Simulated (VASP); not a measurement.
Runs of VASP 6.6.1 on BeF2. Symmetry: P3_121, No. 152, trigonal system. The conventional cell has a = 4.728 Å, b = 4.728 Å, c = 5.189 Å, α = 90.00°, β = 90.00°, γ = 120.00°. Be (site symmetry 2) is surrounded by 4 F at 1.55 to 1.56 Å. Around F (site symmetry 1) lie 2 Be at 1.55 to 1.56 Å. 

```csv
level,potentials or basis,k mesh,cutoff (eV),smearing,gap on the mesh (eV),pressure (GPa),largest force (eV/Å)
PBEsol,"VASP PAW PBE potentials, release 64 (Be, F)",6 × 6 × 4,520,gaussian 0.5 eV,8.40,0.2,-
PBEsol,"VASP PAW PBE potentials, release 64 (Be, F_h)",6 × 6 × 4,900,gaussian 0.02 eV,8.41,-0.7,0.01
PBEsol,"VASP PAW PBE potentials, release 64 (Be, F)",9 × 9 × 6,520,gaussian 0.02 eV,8.40,0.2,-
r2SCAN,"VASP PAW PBE potentials, release 64 (Be, F)",6 × 6 × 4,520,gaussian 0.02 eV,(b),(a),0.04
PBEsol,"VASP PAW PBE potentials, release 64 (Be, F)",6 × 6 × 4,700,gaussian 0.02 eV,8.41,-0.1,0.01
```

Alike in all rows: task single point; no spin polarisation; cell as given.

Task: Estimate the missing entries.

Result: (a) -1.0; (b) 9.29.

Caveats: the PAW data sets were made with another functional, which shifts forces and pressure a little; the cutoff is under 1.25 times the usual one of these potentials, so pressure, stress and relaxed cells hold a basis-set (Pulay) error (some runs); an odd mesh through Γ misses points on the zone boundary, where band edges often lie (some runs).

Wall-clock times with 9 atoms in the input: PBEsol single point (4 runs), 62 s to 2.9 min each; r2SCAN single point, 6.4 min. They ran on one MPI rank of Intel Xeon 6975P-C (Granite Rapids). Launch command: `mpirun -np 1 vasp_std > vasp.out`. The times give a sense of scale, and aren't a controlled comparison. The hosts were shared with other jobs.
